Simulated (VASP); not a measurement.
**AlAs: single point with PBE**

Crystal: AlAs.

```
Al As
1.0
     0.00000    2.64846    2.64846
     2.64846    0.00000    2.64846
     2.64846    2.64846    0.00000
Al As
1 1
Direct
  0.50000 0.50000 0.50000
  0.00000 0.00000 0.00000
```

Measurements of this composition are mostly on another form, of space group No. 216.

* Program: VASP 6.6.1
* Task: single point
* Functional: PBE
* Potentials or basis: VASP PAW PBE potentials, release 64 (Al, As)
* Cutoff: 520 eV
* k mesh: 16 × 16 × 16
* Occupations: gaussian, width 0.15 eV
* Spin: no spin polarisation

```json
{
  "Pressure": "0.4 GPa",
  "Band gap on the k mesh": "none (metal or under the smearing width)"
}
```

Levels at points of the mesh, in eV from the Fermi level:
| k point | band 1 | band 2 | band 3 | band 4 | band 5 | band 6 | band 7 | band 8 | band 9 |
| --- | --- | --- | --- | --- | --- | --- | --- | --- | --- |
| (0.00, 0.00, 0.00) | -13.11 | 0.22 | 0.22 | 0.22 | 1.80 | 6.04 | 6.04 | 6.04 | 8.11 |
| (0.50, 0.00, 0.00) | -10.87 | -7.17 | -0.26 | -0.26 | 2.88 | 3.16 | 3.16 | 5.41 | 12.09 |
| (0.50, 0.50, 0.00) | -10.21 | -5.73 | -2.56 | -2.56 | -2.03 | 2.45 | 10.76 | 10.76 | 11.44 |

Run time: 24 s on 1 thread of AMD EPYC 9R45 96-Core Processor (Zen 5), with other jobs on the host, peak memory 0.17 GiB.
